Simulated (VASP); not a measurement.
Runs of VASP 6.6.1 on SrSi3Au. Symmetry: I4mm, No. 107, tetragonal system. The conventional cell has a = 4.428 Å, b = 4.428 Å, c = 9.910 Å, α = 90.00°, β = 90.00°, γ = 90.00°. Au (site symmetry 4mm) has 5 Si at 2.52 to 2.53 Å as nearest neighbours. Around Sr (site symmetry 4mm) lie 13 Si at 3.27 to 3.76 Å and 5 Au at 3.40 to 3.63 Å. Around Si (site symmetry 2mm) lie 2 Au at 2.53 Å and 2 Si at 2.53 Å. Around Si (site symmetry 4mm) lie 1 Au at 2.52 Å and 4 Si at 2.53 Å. The cell is a database's computed one.

| task | level | cell | cutoff (eV) | smearing | gap on the mesh (eV) | pressure (GPa) | relaxed volume (Å³/atom) | largest force (eV/Å) |
| --- | --- | --- | --- | --- | --- | --- | --- | --- |
| relaxation of cell and atoms | vdW-DF | relaxed | 600 | fermi-dirac 0.05 eV | none | 0.0 | 20.70 | - |
| relaxation of cell and atoms | optB86b-vdW | relaxed | 600 | fermi-dirac 0.05 eV | none | 0.0 | 19.45 | 0.01 |
| relaxation of cell and atoms | BEEF-vdW | relaxed | 600 | fermi-dirac 0.05 eV | none | 0.0 | (b) | 0.01 |
| single point | PBE | as given | 520 | gaussian 0.013 eV | none | (a) | - | 0.10 |

Alike in all rows: potentials or basis VASP PAW PBE potentials, release 64 (Au, Sr_sv, Si); no spin polarisation; k mesh 9 × 9 × 9.

Question: Estimate the missing entries.

Answer: (a) 1.2; (b) 19.80.

Caveats: the PAW data sets were made with another functional, which shifts forces and pressure a little (some runs).

A k mesh can miss the band edges, and the runs leave out spin-orbit coupling on Au, Sr.

A gap of «none» marks a metal or a gap under the smearing width.

Wall-clock times with 5 atoms in the input: PBE single point, 3.6 min; optB86b-vdW cell relaxation, 17 min; BEEF-vdW cell relaxation, 21 min; vdW-DF cell relaxation, 53 min. They ran on one MPI rank of Intel Xeon 6975P-C (Granite Rapids). Launch command: `mpirun -np 1 vasp_std > vasp.out`. The times give a sense of scale, and aren't a controlled comparison. The hosts were shared, so the times are rough.
